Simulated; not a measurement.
## What a change of settings does to a run on YSe

The cell is COD entry 1527462, as deposited and not checked against the literature; nothing was relaxed.

First run: DFT, LDA, PAW with the program's default frozen-core files, scalar-relativistic.

Command: `dft run input.yaml --threads 1 --pin off --max-ram 2048MiB --backend cpu --events-out ev --progress --plain --runs-dir out` The run took 3.3 s on 1 thread of Arm Neoverse V1, on a shared host, peak memory 0.35 GiB.

```yaml
crystal:
  lattice:
    - [0.0, 2.875, 2.875]
    - [2.875, 0.0, 2.875]
    - [2.875, 2.875, 0.0]
  atoms:
    - { symbol: "Y", position: [0.0, 0.0, 0.0] }
    - { symbol: Se, position: [0.5, 0.5, 0.5] }
kpoints:
  mp_grid: { grid: [7, 7, 7] }
  band_path:
    path:
      - [0.0, 0.0, 0.0]
      - [0.5, 0.0, 0.5]
      - [0.625, 0.25, 0.625]
      - [0.375, 0.375, 0.75]
      - [0.0, 0.0, 0.0]
      - [0.5, 0.5, 0.5]
      - [0.5, 0.25, 0.75]
      - [0.5, 0.0, 0.5]
    npoints: 5
scf:
  occupations: { method: fermi_dirac, width: 0.03 }
hamiltonian:
  xc: lda
  pseudopotentials: { kind: paw }
output:
  forces: true
  stress: true
  eigenvalues: true
  efg: { contact_densities: true }
```

Result: converged; pressure -4.64 GPa; 6 SCF iterations.

Spin polarisation is left out, and whether a magnetic state lies lower isn't shown here.

The input is then changed:

```diff
@@ -8,5 +8,5 @@
     - { symbol: Se, position: [0.5, 0.5, 0.5] }
 kpoints:
-  mp_grid: { grid: [7, 7, 7] }
+  mp_grid: { grid: [6, 6, 6] }
   band_path:
     path:
```

What does the second run give?

It converged; energy at zero smearing -13.8 meV/atom from the first run; pressure -4.71 GPa; 6 SCF iterations.
